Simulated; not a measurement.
**NbB2**

Computed with an electronic-structure code (plane waves, PAW, 500 eV cutoff): r²SCAN, scalar-relativistic, no spin polarisation, 12×12×10 k-mesh, Gaussian smearing of 0.05 eV. The datasets are the program's generated set soft_2.

```xyz
3
Lattice="3.1012 0.0000 0.0000 -1.5506 2.6857 0.0000 0.0000 0.0000 3.3251" Properties=species:S:1:pos:R:3 pbc="T T T"
Nb    0.0000    0.0000    0.0000
B     0.0000    1.7905    1.6625
B     1.5506    0.8952    1.6625
```

The chain of runs began from a cell as deposited in COD, expanded in volume.

The run above is the reference. The same cell was run again with other input settings; several of them aren't fit for production, so the rows show the settings' effect and aren't properties of the material.

```tsv
keys changed	outcome	ΔE (meV/atom)	P (GPa)	gap on the mesh (eV)	cell moment (μB)	largest force component (eV/Å)	SCF iterations	rough core-seconds	new warnings
none (reference)	converged	0.0	0.0	metal	–	0.000	–	–	–
hamiltonian.xc: "r2scan" → "lda"; kpoints.mp_grid.grid: [12, 12, 10] → [15, 15, 12]	converged	–	-9.5	metal	–	0.000	6	4	–
kpoints.mp_grid.grid: [12, 12, 10] → [8, 8, 7]	converged	1.7	0.0	metal	–	0.000	6	3	–
scf.convergence.dr2_threshold: 1e-09; hamiltonian.dispersion: "d4"	converged	–	-2.6	metal	–	0.000	8	8	stress scf threshold loose
hamiltonian.dispersion: "d3bjatm"	converged	–	-2.1	metal	–	0.000	7	6	–
hamiltonian.pseudopotentials: {"kind": "paw", "source": "jth"}	converged	–	0.0	metal	–	0.000	8	6	cutoff below recommended; radial quadrature taken
basis.xc_grid: 1	converged	-0.1	0.0	metal	–	0.000	7	5	–
```

ΔE is the energy with the smearing extrapolated to zero. It is left out where the change alters the Hamiltonian or the spin treatment. The varied runs start from atomic densities (corrected by the program's trained start where that serves), with the default search for lower states unless a row changes it.

(1) What happens with these changes: basis.ecutwfc: 500 → "51.4 Ry"?

(2) What happens with these changes: basis.xc_grid: 1; basis.ecutwfc: 500 → "22.0 Ry"; crystal.symmetry: {"detect": false}?

Answers:

(1) outcome converged, ΔE (meV/atom) -1.5, P (GPa) 0.0, gap on the mesh (eV) metal, largest force component (eV/Å) 0.000, SCF iterations 7, rough core-seconds 9.

(2) outcome converged, ΔE (meV/atom) 45.3, P (GPa) 0.3, gap on the mesh (eV) metal, largest force component (eV/Å) 0.000, SCF iterations 7, rough core-seconds 40, new warnings cutoff below recommended.

Other pseudopotential files need their own cutoff; where it is too low, pressure and moments show the cutoff and not the files.

The pair part of a dispersion correction pulls inward (a three-body part mostly pushes out), and in metals and ionic crystals with large ions it often overbinds.

1 further run (cut off, refused for memory, with changed atoms or starts, or in doubt) is left out.

Of the reference: The cell is a metal with an odd number of electrons, and spin polarisation wasn't tried.

Hardware for the timed runs behind this: 4 threads of Arm Neoverse V2. The hosts were shared, and the program was a development build.
